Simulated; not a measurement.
Crystal: Te2Pd (Merenskyite).

```xyz
3
Lattice="4.0365 0.0000 0.0000 -2.0183 3.4957 0.0000 0.0000 0.0000 5.1262" Properties=species:S:1:pos:R:3 pbc="T T T"
Te    2.0183    1.1652    3.8446
Te    0.0000    2.3305    1.2815
Pd    0.0000    0.0000    0.0000
```

- Program: an electronic-structure code
- Task: relaxation of cell and atoms
- Functional: LDA
- Potentials or basis: built-in PAW
- Cutoff: 420 eV (not typed: the program's choice for these potentials)
- k mesh: 8 × 8 × 5
- Occupations: fermi-dirac, width 0.05 eV
- Spin: no spin polarisation

At the start: volume 24.11 Å³/atom.

Task: Where does the relaxation end?

Result: It ends after 5 steps and the volume is 23.40 Å³/atom (-2.9 %); space group P-3m1 (No. 164, to 0.05 Å).

Step by step:
| step | energy change (eV) | largest force (eV/Å) | volume (Å³) |
| --- | --- | --- | --- |
| 1 | 0.0000 | 0.5589 | 72.33 |
| 2 | -0.0472 | 0.0072 | 70.86 |
| 3 | -0.0488 | 0.0128 | 70.14 |
| 4 | -0.0488 | 0.0006 | 70.21 |
| 5 | -0.0482 | 0.0006 | 70.21 |

Final structure:
```
CELL_PARAMETERS angstrom
4.00750 0.00000 0.00000
-2.00375 3.47060 0.00000
0.00000 0.00000 5.04785
ATOMIC_POSITIONS crystal
Te 0.66667 0.33333 0.73314
Te 0.33333 0.66667 0.26686
Pd 0.00000 0.00000 0.00000
```

Caveat: the plane-wave basis is chosen anew once the cell has moved, so the energies of steps on either side of that aren't comparable; the PAW data sets come from PBE, with cores solved anew for the run's functional, which leaves a small shift of forces and pressure.

The LDA cell relaxation behind this (3 atoms in its input) took 25 s on 2 threads of Intel Xeon at 2.5 GHz (Skylake/Cascade Lake), with a peak memory of 0.43 GiB. The command was `dft run input.yaml --threads 2 --pin off --max-ram 5632MiB --backend cpu --events-out ev --progress --plain --runs-dir out`. The host was shared, so the time is rough. The program was a development build.
